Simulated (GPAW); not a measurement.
PbO (Litharge):

```
CELL_PARAMETERS angstrom
3.99000 0.00000 0.00000
0.00000 3.99000 0.00000
0.00000 0.00000 5.01000
ATOMIC_POSITIONS crystal
Pb 0.50000 0.00000 0.76000
Pb 0.00000 0.50000 0.24000
O 0.50000 0.50000 0.00000
O 0.00000 0.00000 0.00000
```

```yaml
Program: GPAW 26.7.0
Task: relaxation of cell and atoms
Functional: PBEsol
Dispersion: D4
Potentials_or_basis: PAW data sets generated in the run's folder for this functional
Cutoff: 800 eV
Basis: pw
k_mesh: 4 × 4 × 4
Occupations: fermi-dirac, width 0.05 eV
Spin: no spin polarisation
```

At the start: pressure -2.8 GPa; volume 19.94 Å³/atom.

Where does the relaxation end?

Over 9 steps the energy falls by 6.3 meV/atom and the volume is 18.91 Å³/atom (-5.2 %); space group P4/nmm (No. 129, to 0.05 Å).

The path:
| step | energy change (eV) | largest force (eV/Å) | pressure (GPa) | volume (Å³) |
| --- | --- | --- | --- | --- |
| 1 | 0.0000 | 0.3924 | -2.75 | 79.76 |
| 2 | -0.0080 | 0.2562 | -2.18 | 79.47 |
| 3 | -0.0170 | 0.1111 | -0.57 | 78.61 |
| 4 | -0.0175 | 0.1059 | -0.54 | 78.53 |
| 5 | -0.0218 | 0.0062 | -0.01 | 77.00 |
| 6 | -0.0219 | 0.0042 | -0.02 | 76.99 |
| 7 | -0.0249 | 0.0937 | -0.35 | 75.81 |
| 8 | -0.0253 | 0.0364 | -0.17 | 75.77 |
| 9 | -0.0254 | 0.0008 | 0.00 | 75.64 |

Final structure:
```yaml
crystal:
  lattice:
    - [3.96049, 0.00000, 0.00000]
    - [0.00000, 3.96049, 0.00000]
    - [0.00000, 0.00000, 4.82232]
  atoms:
    - { symbol: Pb, position: [0.50000, 0.00000, 0.75479] }
    - { symbol: Pb, position: [0.00000, 0.50000, 0.24521] }
    - { symbol: O, position: [0.50000, 0.50000, 0.00000] }
    - { symbol: O, position: [0.00000, 0.00000, 0.00000] }
```

Caveat: the k mesh is coarse; the real-space grid changes only in steps as the cell moves.

The PBEsol+D4 cell relaxation behind this (4 atoms in its input) took 3.2 min of wall time on one thread of Intel Xeon 6975P-C (Granite Rapids). The host was shared with other jobs.
